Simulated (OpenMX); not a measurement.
# GaSb (F-43m) in OpenMX: further runs, part 2 of 2

OpenMX 3.8.5.

### Step 3. Single point, PBE, 28.62 Å³/atom

GaSb.dat

```
System.CurrrentDirectory             ./
System.Name                          GaSb
DATA.PATH                            ./DFT_DATA13
level.of.stdout                      1
level.of.fileout                     0
Species.Number                       2
<Definition.of.Atomic.Species
  Sb  Sb7.0-s3p2d2f1         Sb_PBE13
  Ga  Ga7.0-s3p2d2f1         Ga_PBE13
Definition.of.Atomic.Species>

Atoms.Number                         2
Atoms.SpeciesAndCoordinates.Unit     FRAC
<Atoms.SpeciesAndCoordinates
    1  Sb    0.7500000000    0.7500000000    0.7500000000   7.500  7.500
    2  Ga    0.0000000000    0.0000000000    0.0000000000   6.500  6.500
Atoms.SpeciesAndCoordinates>

Atoms.UnitVectors.Unit               Ang
<Atoms.UnitVectors
     0.0000000000    3.0590000000    3.0590000000
     3.0590000000    0.0000000000    3.0590000000
     3.0590000000    3.0590000000    0.0000000000
Atoms.UnitVectors>

scf.XcType                           GGA-PBE
scf.SpinPolarization                 off
scf.ElectronicTemperature            580.226
scf.energycutoff                     500.0
scf.maxIter                          100
scf.EigenvalueSolver                 band
scf.Kgrid                            9 9 9
scf.Mixing.Type                      rmm-diisk
scf.Init.Mixing.Weight               0.05
scf.Min.Mixing.Weight                0.001
scf.Max.Mixing.Weight                0.3
scf.Mixing.History                   25
scf.Mixing.StartPulay                8
scf.criterion                        1.0e-8
MD.Type                              nomd
```

Potentials or basis: OpenMX 2013 PBE set, Sb7.0-s3p2d2f1, Ga7.0-s3p2d2f1, fixed grid of 48 × 48 × 48 points.

Started as:

```
$ openmx GaSb.dat -nt 1 > GaSb.std
```

Results (log left out):

- Free energy: -4448.8155 eV
- Band gap on the k mesh: none (metal or under the smearing width)
- Mulliken charges: Sb +0.59; Ga -0.59 e

Caveat: Mulliken charges move with the basis; the basis of atomic orbitals isn't converged, which shifts pressures, moduli and gaps.

### Step 4. Single point, PBE, 28.05 Å³/atom (volume scaled by 0.98)

Changes to GaSb.dat since step 3:

```diff
@@ -20,5 +20,5 @@
 <Atoms.UnitVectors
-     0.0000000000    3.0590000000    3.0590000000
-     3.0590000000    0.0000000000    3.0590000000
-     3.0590000000    3.0590000000    0.0000000000
+     0.0000000000    3.0384691801    3.0384691801
+     3.0384691801    0.0000000000    3.0384691801
+     3.0384691801    3.0384691801    0.0000000000
 Atoms.UnitVectors>
@@ -28,3 +28,2 @@
 scf.ElectronicTemperature            580.226
-scf.energycutoff                     500.0
 scf.maxIter                          100
@@ -40 +39,3 @@
 MD.Type                              nomd
+scf.Ngrid                            48 48 48
+scf.energycutoff                     500.0
```

Started as:

```
$ openmx GaSb.dat -nt 1 > GaSb.std
```

It converged, with:

- Free energy: -4448.7822 eV
- Band gap on the k mesh: 0.15 eV, direct
- Mulliken charges: Sb +0.56; Ga -0.56 e

Caveat: Mulliken charges move with the basis; spin-orbit coupling is left out, which moves the levels of the heavy elements; an odd mesh through Γ misses points on the zone boundary, where band edges often lie; the basis of atomic orbitals isn't converged, which shifts pressures, moduli and gaps.

### Step 5. Single point, PBE, 29.20 Å³/atom (volume scaled by 1.02)

Changes to GaSb.dat since step 4:

```diff
@@ -20,5 +20,5 @@
 <Atoms.UnitVectors
-     0.0000000000    3.0384691801    3.0384691801
-     3.0384691801    0.0000000000    3.0384691801
-     3.0384691801    3.0384691801    0.0000000000
+     0.0000000000    3.0792588685    3.0792588685
+     3.0792588685    0.0000000000    3.0792588685
+     3.0792588685    3.0792588685    0.0000000000
 Atoms.UnitVectors>
```

Started as:

```
$ openmx GaSb.dat -nt 1 > GaSb.std
```

Results (log left out):

| Property | Result |
| --- | --- |
| Free energy | -4448.8393 eV |
| Band gap on the k mesh | none (metal or under the smearing width) |
| Mulliken charges | Sb +0.61; Ga -0.61 e |

Caveat: Mulliken charges move with the basis; the basis of atomic orbitals isn't converged, which shifts pressures, moduli and gaps.

### Step 6. Single point, PBE, 27.48 Å³/atom (volume scaled by 0.96)

Changes to GaSb.dat since step 5:

```diff
@@ -20,5 +20,5 @@
 <Atoms.UnitVectors
-     0.0000000000    3.0792588685    3.0792588685
-     3.0792588685    0.0000000000    3.0792588685
-     3.0792588685    3.0792588685    0.0000000000
+     0.0000000000    3.0176570942    3.0176570942
+     3.0176570942    0.0000000000    3.0176570942
+     3.0176570942    3.0176570942    0.0000000000
 Atoms.UnitVectors>
```

Potentials or basis: OpenMX 2013 PBE set, Sb7.0-s3p2d2f1, Ga7.0-s3p2d2f1, fixed grid of 48 × 48 × 48 points.

Started as:

```
$ openmx GaSb.dat -nt 1 > GaSb.std
```

Hardware: 1 thread of Intel Xeon Platinum 8488C (Sapphire Rapids), shared host.

The run converged. Its results:

```yaml
Free_energy: -4448.7402 eV
Band_gap_on_the_k_mesh: 0.30 eV, direct
Mulliken_charges: Sb +0.54; Ga -0.54 e
```

Caveat: Mulliken charges move with the basis; spin-orbit coupling is left out, which moves the levels of the heavy elements; an odd mesh through Γ misses points on the zone boundary, where band edges often lie; the basis of atomic orbitals isn't converged, which shifts pressures, moduli and gaps.

### Step 7. Single point, PBE, 29.77 Å³/atom (volume scaled by 1.04)

Changes to GaSb.dat since step 6:

```diff
@@ -20,5 +20,5 @@
 <Atoms.UnitVectors
-     0.0000000000    3.0176570942    3.0176570942
-     3.0176570942    0.0000000000    3.0176570942
-     3.0176570942    3.0176570942    0.0000000000
+     0.0000000000    3.0992546163    3.0992546163
+     3.0992546163    0.0000000000    3.0992546163
+     3.0992546163    3.0992546163    0.0000000000
 Atoms.UnitVectors>
```

Started as:

```
$ openmx GaSb.dat -nt 1 > GaSb.std
```

Hardware: 1 thread of Intel Xeon Platinum 8488C (Sapphire Rapids), shared host.

The run converged. Its results:

| Property | Result |
| --- | --- |
| Free energy | -4448.8556 eV |
| Band gap on the k mesh | none (metal or under the smearing width) |
| Mulliken charges | Sb +0.62; Ga -0.62 e |

Caveat: Mulliken charges move with the basis; the basis of atomic orbitals isn't converged, which shifts pressures, moduli and gaps.

### Step 8. Single point, PBE, 26.91 Å³/atom (volume scaled by 0.94)

Changes to GaSb.dat since step 7:

```diff
@@ -20,5 +20,5 @@
 <Atoms.UnitVectors
-     0.0000000000    3.0992546163    3.0992546163
-     3.0992546163    0.0000000000    3.0992546163
-     3.0992546163    3.0992546163    0.0000000000
+     0.0000000000    2.9965539066    2.9965539066
+     2.9965539066    0.0000000000    2.9965539066
+     2.9965539066    2.9965539066    0.0000000000
 Atoms.UnitVectors>
```

Started as:

```
$ openmx GaSb.dat -nt 1 > GaSb.std
```

The run converged. Its results:

* Free energy: -4448.6877 eV
* Band gap on the k mesh: 0.45 eV, direct
* Mulliken charges: Sb +0.51; Ga -0.51 e

Caveat: Mulliken charges move with the basis; spin-orbit coupling is left out, which moves the levels of the heavy elements; an odd mesh through Γ misses points on the zone boundary, where band edges often lie; the basis of atomic orbitals isn't converged, which shifts pressures, moduli and gaps.

### Step 9. Single point, PBE, 30.34 Å³/atom (volume scaled by 1.06)

Changes to GaSb.dat since step 8:

```diff
@@ -20,5 +20,5 @@
 <Atoms.UnitVectors
-     0.0000000000    2.9965539066    2.9965539066
-     2.9965539066    0.0000000000    2.9965539066
-     2.9965539066    2.9965539066    0.0000000000
+     0.0000000000    3.1189956238    3.1189956238
+     3.1189956238    0.0000000000    3.1189956238
+     3.1189956238    3.1189956238    0.0000000000
 Atoms.UnitVectors>
```

Potentials or basis: OpenMX 2013 PBE set, Sb7.0-s3p2d2f1, Ga7.0-s3p2d2f1, fixed grid of 48 × 48 × 48 points.

Started as:

```
$ openmx GaSb.dat -nt 1 > GaSb.std
```

The run converged. Its results:

| Quantity | Value |
| --- | --- |
| Free energy | -4448.8660 eV |
| Band gap on the k mesh | none (metal or under the smearing width) |
| Mulliken charges | Sb +0.64; Ga -0.64 e |

Caveat: Mulliken charges move with the basis; the basis of atomic orbitals isn't converged, which shifts pressures, moduli and gaps.

### Step 10. Equation of state, PBE

Potentials or basis: OpenMX 2013 PBE set, Sb7.0-s3p2d2f1, Ga7.0-s3p2d2f1, fixed grid of 48 × 48 × 48 points.

No new run: the results of the series are fitted here.

What came out:

| Property | Result |
| --- | --- |
| Equilibrium volume | 31.02 Å³/atom (rough: see the caveat) |
| Bulk modulus | 40 GPa (rough) |

Energy against volume, from the lowest point:
| volume (Å³/atom) | energy (meV/atom) |
| --- | --- |
| 26.907 | 89.14 |
| 27.480 | 62.89 |
| 28.052 | 41.90 |
| 28.625 | 25.23 |
| 29.197 | 13.33 |
| 29.770 | 5.20 |
| 30.342 | 0.00 |

Caveat: the minimum lies near or beyond the end of the volumes run; volumes in these bases differ from converged ones by about 1 %, for some elements by several; the basis of atomic orbitals isn't converged, which shifts pressures, moduli and gaps.
